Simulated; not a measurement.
The cell of Ta₂Si is invented: random cell by space group and Wyckoff sites (P4mm, No. 99). Lengths were set from tabulated atomic sizes, so they are only a guess.

```
CELL_PARAMETERS angstrom
4.30696 0.00000 0.00000
0.00000 4.30696 0.00000
0.00000 0.00000 5.72466
ATOMIC_POSITIONS crystal
Ta 0.50000 0.50000 0.54962
Ta 0.50000 0.00000 0.09353
Ta 0.00000 0.50000 0.09353
Ta 0.50000 0.50000 0.14544
Si 0.50000 0.00000 0.69843
Si 0.00000 0.50000 0.69843
```

Computed with DFT PBE, scalar-relativistic, plane waves, PAW. Cutoff 420 eV, Gaussian smearing, Γ-centred meshes. Cell and atoms relax first on a coarse mesh and then on a finer one. In between, the cell is made exact in the group found at 0.06 Å. In metals the finer mesh still leaves noise of several meV/atom or more. The steps can't lower the symmetry of their start. No spin polarisation.

A guess keeps its type if space group and coordination stay and the shape of the cell changes little (axis ratios within about 15 %, angles within 6°); the volume may change.

**Question.** Will the relaxed cell still be of the starting type?

**Answer.** It doesn't keep its type. The symmetry goes from P4mm (No. 99) to P4/mmm (No. 123). The volume per atom grows by 14.8 %, from 17.7 to 20.3 Å³. The shortest distance goes from 2.17 Å (Ta–Ta) to 2.65 Å (Ta–Si). Counting neighbours within 15 % of an atom's shortest distance, the start has Si 3, Ta 3/5 and the end Si 6, Ta 6/9. In detail, at the end Ta on a site of symmetry 4mm is surrounded by 4 Si at 2.65 Å, 5 Ta at 2.71–2.77 Å and 1 Ta at 3.16 Å; Ta on a site of symmetry mmm is surrounded by 4 Ta at 2.77 Å, 2 Si at 2.93 Å and 4 Ta at 3.22 Å; around Si lie 4 Ta at 2.65 Å, 2 Ta at 2.93 Å and 4 Si at 3.22 Å.

```xyz
6
Lattice="4.5583 0.0000 0.0000 0.0000 4.5583 0.0000 0.0000 0.0000 5.8660" Properties=species:S:1:pos:R:3 pbc="T T T"
Ta    2.2792    2.2792    1.5803
Ta    2.2792    0.0000    0.0000
Ta    0.0000    2.2792    0.0000
Ta    2.2792    2.2792    4.2857
Si    2.2792    0.0000    2.9330
Si    0.0000    2.2792    2.9330
```

The last run used an 8×8×6 mesh (in the run's order of axes) for its 6-atom cell and Gaussian smearing of 0.10 eV. Spin–orbit coupling, which can matter for Ta, is left out. A structure relaxed within its symmetry needn't be a true minimum. Another cell of Ta2Si relaxed alike, in I4/mcm (a Materials Project cell), lies 0.97 eV/atom lower, so this cell isn't the stable form at this level.

In counts of neighbours, a slash parts the counts of unlike sites.

Wall-clock times with 6 atoms in the input, where recorded: PBE single point, 11 s; PBE cell relaxation (3 runs), 2.2 to 4.1 min each. They ran on one thread of Intel Xeon at 2.5 GHz (Skylake/Cascade Lake). Launch command: `dft run input.yaml --threads 1 --pin off --max-ram 2560MiB --backend cpu --events-out ev --progress --plain --runs-dir out`. Each time covers all that its run computed. The hosts were shared, and the program was a development build.
